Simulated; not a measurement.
# LiSn₂P₃O₁₂ — ¹¹⁹Sn Mössbauer parameters

Cell: a Materials Project structure (computed, not necessarily an observed phase), atoms as given.

```
Li Sn P O
1.0
     4.32938    2.49957    7.10519
    -4.32938    2.49957    7.10519
     0.00000   -4.99913    7.10519
Li Sn P O
2 4 6 24
Direct
  0.00000 0.00000 0.00000
  0.50000 0.50000 0.50000
  0.14197 0.14197 0.14197
  0.64197 0.64197 0.64197
  0.85803 0.85803 0.85803
  0.35803 0.35803 0.35803
  0.95539 0.25000 0.54461
  0.75000 0.45539 0.04461
  0.04461 0.75000 0.45539
  0.54461 0.95539 0.25000
  0.45539 0.04461 0.75000
  0.25000 0.54461 0.95539
  0.11205 0.30834 0.50706
  0.55971 0.76528 0.41202
  0.94029 0.08798 0.73472
  0.76528 0.41202 0.55971
  0.44029 0.23472 0.58798
  0.80834 0.61205 0.00706
  0.88795 0.69166 0.49294
  0.49294 0.88795 0.69166
  0.00706 0.80834 0.61205
  0.58798 0.44029 0.23472
  0.30834 0.50706 0.11205
  0.19166 0.38795 0.99294
  0.41202 0.55971 0.76528
  0.50706 0.11205 0.30834
  0.26528 0.05971 0.91202
  0.08798 0.73472 0.94029
  0.38795 0.99294 0.19166
  0.23472 0.58798 0.44029
  0.69166 0.49294 0.88795
  0.99294 0.19166 0.38795
  0.05971 0.91202 0.26528
  0.73472 0.94029 0.08798
  0.91202 0.26528 0.05971
  0.61205 0.00706 0.80834
```

Atom numbers follow the list; atoms alike are taken as one site, whose name carries the number of the first.

The numbers come from a DFT calculation (PBE, plane waves and PAW, scalar-relativistic, 420 eV cutoff, Γ-centred 3×3×3 k-points, Fermi–Dirac smearing 0.02 eV).

Isomer shifts (against SnO₂) follow from the electron density at the nucleus, δ = α(ρ − ρ₀), with α = 0.099 mm s⁻¹ a₀³ and ρ₀ = 183191.44 a₀⁻³ from a line fitted to 8 measured compounds at this level of theory (rms miss 0.12 mm/s). ΔE_Q = ½eQV_zz(1 + η²/3)^½ with Q = -0.132 b for the 23.9 keV state.

Question: What would the ¹¹⁹Sn spectrum's parameters be?

Answer: 

```
site       atoms         first shell  ρ − ρ₀ (a₀⁻³)  δ (mm/s)  ΔE_Q (mm/s)     η
  Sn  3, 4, 5, 6  6 O at 2.00–2.04 Å           -4.2     -0.41         0.02  0.00
```

The shift of Sn is typical of Sn(IV) in an ionic setting.

At this cell the PBE pressure is 8 GPa, so with PBE the cell would grow if it were relaxed. The entry's cell may itself be off. The largest force is 0.7 eV/Å, so the atoms aren't at the calculated equilibrium and relaxing them would move these values. Without spin–orbit coupling (the program notes it for Sn) the gradients can shift by some per cent, and by up to a factor of two, as the program warns.

The run behind this (36 atoms in its input) needed 58 s on one thread of Arm Neoverse V2. The command was `dft run input.yaml --threads 1 --pin off --max-ram 2560MiB --backend cpu --events-out ev --progress --plain --runs-dir out`. The host was shared with other jobs. The program was a development build.
